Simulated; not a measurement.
Crystal: VRu.

```xyz
2
Lattice="2.9900 0.0000 0.0000 0.0000 2.9900 0.0000 0.0000 0.0000 2.9900" Properties=species:S:1:pos:R:3 pbc="T T T"
Ru    0.0000    0.0000    0.0000
V     1.4950    1.4950    1.4950
```

Program: an electronic-structure code. Alike in all runs: potentials or basis built-in PAW; cell as given; k mesh 7 × 7 × 7; smearing fermi-dirac 0.05 eV. Hardware: 2 threads of Arm Neoverse V2, on a shared host.

Problem. Order these runs on this cell by their wall time, lowest first.
A. task single point; level LDA+U; spin off; U Ru d U = 5 eV, V d U = 5 eV; cutoff (eV) 420; hubbard projectors ortho-atomic (the default); double counting fll (the default)
B. task band structure; level r2SCAN; spin collinear, ferromagnetic start; cutoff (eV) 500; points for each segment of the path 14
C. task band structure; level LDA; spin collinear, ferromagnetic start; cutoff (eV) 420; points for each segment of the path 14

Solution. A (1.1 s), C (2.6 s), B (7.7 s).

Caveats: the starting moments weren't kept (some runs); U without spin polarisation on a metal has little footing (some runs); the U is typed as a test and isn't derived for this compound (some runs); the magnetic or orbital state may not be the lowest (some runs).

Runs at the PBE level aren't shown here.
